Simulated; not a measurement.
Structures of ZnO: which is lowest?

Plane-wave DFT with scalar-relativistic PAW potentials, cutoff 420 eV, Γ-centred meshes chosen by cell and gap, Gaussian smearing with energies taken to zero width. Every cell was relaxed (cell and atoms) in a run of its own, within the symmetry of its start. Functional: PBE.

Relaxed structures (starts from databases or built by putting these elements on another compound's sites):
A. F-43m, 2 atoms in the computed cell, a = 4.618 Å; sites (symmetry × multiplicity) Zn -43m × 4, O -43m × 4; start: database
B. P4_2/mnm, 8 atoms in the computed cell, a = 5.608 Å, c = 3.279 Å; sites (symmetry × multiplicity) Zn m.2m × 4, O m.2m × 4; start: database
C. Fm-3m, 2 atoms in the computed cell, a = 4.329 Å; sites (symmetry × multiplicity) Zn m-3m × 4, O m-3m × 4; start: built
D. P6_3mc, 4 atoms in the computed cell, a = 3.279 Å, c = 5.293 Å; sites (symmetry × multiplicity) Zn 3m. × 2, O 3m. × 2; start: database

Rank them by energy. Could pressure change the order?

```csv
structure,group,E − E(lowest) (meV/atom),V (Å³/atom),gap on mesh (eV)
D,P6_3mc,0.0,12.32,0.74
A,F-43m,7.1,12.31,0.64
B,P4_2/mnm,22.6,12.89,0.76
C,Fm-3m,153,10.14,0.75
```

D is lowest, 7 meV/atom under A. C is denser by 2.18 Å³/atom, so pressure favours it: ΔE/ΔV, with ΔE in eV and 1 eV/Å³ = 160.2 GPa, gives about 11 GPa for equal enthalpy if both cells were rigid, a rough figure since the two compress differently. Other structures may lie lower than all of these, and vibrations aren't counted.

Timing: 4 timed runs behind this (PBE cell relaxation; inputs of 2 to 8 atoms) needed 4.3 to 50 s of wall time each, on 1 to 4 threads of various AMD EPYC, Arm Neoverse and Intel Xeon processors. Launch command of the longest: `dft run input.yaml --threads 2 --pin off --max-ram 5120MiB --backend cpu --events-out ev --progress --plain --runs-dir out`. The hosts were shared with other jobs. The program was a development build.
